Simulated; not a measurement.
Geometry optimisation: input, command and trajectory.

```yaml
crystal:
  lattice:
    - [-3.3895148793, 0.0, 0.0]
    - [0.0, 0.0, 5.6114074974]
    - [0.0, 5.8708119839, 0.0]
  atoms:
    - { symbol: Ti, position: [0.5, 0.0, 0.5] }
    - { symbol: Ti, position: [0.0, 0.0, 0.0] }
    - { symbol: S, position: [0.0, 0.2601984975, 0.3333333333] }
    - { symbol: S, position: [0.5, 0.2601984975, 0.8333333333] }
    - { symbol: S, position: [0.5, 0.7398015025, 0.1666666667] }
    - { symbol: Se, position: [0.0, 0.7398015025, 0.6666666667] }
basis:
  ecutwfc: 420
kpoints:
  mp_grid: { grid: [10, 6, 6] }
hamiltonian:
  xc: pbe
  dispersion: d3bj
scf:
  occupations: { method: gaussian, width: 0.1 }
output:
  forces: true
  stress: true
  eigenvalues: true
relax:
  adjacent_minimum: "off"
  f_tol: 0.015
  max_steps: 60
  cell: { stress_tol: 0.15 }
```

```bash
dft run input.yaml --threads 1 --pin off --max-ram 2560MiB --backend cpu --events-out ev --progress --plain --runs-dir out
```

Computed with DFT PBE+D3(BJ), scalar-relativistic, plane waves, PAW.

Of 5 frames 4 are shown, positions in Å and forces in eV/Å; the SCF threshold varies from step to step. Steps run on the plane waves of an earlier cell, with a Pulay correction in the pressure. The basis is chosen afresh for the last frame, the zero of the energies, and at times for earlier ones too; energy and pressure step there, also at an unchanged geometry.

```xyz
6
Lattice="-3.3895 0.0000 0.0000 0.0000 0.0000 5.6114 0.0000 5.8708 0.0000" Properties=species:S:1:pos:R:3:forces:R:3 pbc="T T T" step=1 free_energy_over_end_meV_per_atom=26.54 pressure_GPa=0.24
Ti   -1.6948    2.9354    0.0000    0.0000   -0.7753    1.2777
Ti    0.0000    0.0000    0.0000    0.0000    0.7777    0.6551
S     0.0000    1.9569    1.4601    0.0000   -0.0386   -0.4093
S    -1.6948    4.8923    1.4601    0.0000    0.0341   -0.4609
S    -1.6948    0.9785    4.1513    0.0000   -0.0287    0.4401
Se    0.0000    3.9139    4.1513    0.0000    0.0307   -1.5027
6
Lattice="-3.3911 0.0000 0.0000 0.0000 -0.0006 5.5911 0.0000 5.8655 -0.0006" Properties=species:S:1:pos:R:3:forces:R:3 pbc="T T T" step=2 free_energy_over_end_meV_per_atom=1.23 pressure_GPa=-0.28
Ti   -1.6956    2.9152    0.0391    0.0000   -0.1150    0.2409
Ti    0.0000    0.0176    0.0272    0.0000    0.1209    0.1108
S     0.0000    1.9503    1.4651    0.0000    0.0908   -0.2350
S    -1.6956    4.8946    1.4313    0.0000   -0.1081   -0.1230
S    -1.6956    0.9743    4.1944    0.0000    0.0126   -0.0088
Se    0.0000    3.9106    4.0235    0.0000   -0.0012    0.0149
6
Lattice="-3.3884 0.0000 0.0000 0.0000 -0.0009 5.6645 0.0000 5.8790 -0.0009" Properties=species:S:1:pos:R:3:forces:R:3 pbc="T T T" step=3 free_energy_over_end_meV_per_atom=0.41 pressure_GPa=0.12
Ti   -1.6942    2.9081    0.0499    0.0000    0.0907    0.0050
Ti    0.0000    0.0314    0.0345    0.0000   -0.0823    0.0335
S     0.0000    1.9649    1.4534    0.0000   -0.0243    0.0439
S    -1.6942    4.8899    1.4121    0.0000    0.0309    0.0941
S    -1.6942    0.9790    4.2700    0.0000   -0.0169   -0.0828
Se    0.0000    3.9225    4.1067    0.0000    0.0019   -0.0936
6
Lattice="-3.3848 0.0000 0.0000 0.0000 0.0009 5.6454 0.0000 5.8663 0.0010" Properties=species:S:1:pos:R:3:forces:R:3 pbc="T T T" step=5 free_energy_over_end_meV_per_atom=0.00 pressure_GPa=0.02
Ti   -1.6924    2.9084    0.0489    0.0000    0.0108    0.0126
Ti    0.0000    0.0250    0.0361    0.0000   -0.0029   -0.0005
S     0.0000    1.9598    1.4555    0.0000   -0.0081   -0.0061
S    -1.6924    4.8817    1.4265    0.0000    0.0059    0.0030
S    -1.6924    0.9769    4.2478    0.0000   -0.0074   -0.0137
Se    0.0000    3.9159    4.0784    0.0000    0.0018    0.0046
```

Time: 4 min on 1 thread of Arm Neoverse V2, on a shared host, peak memory 0.68 GiB.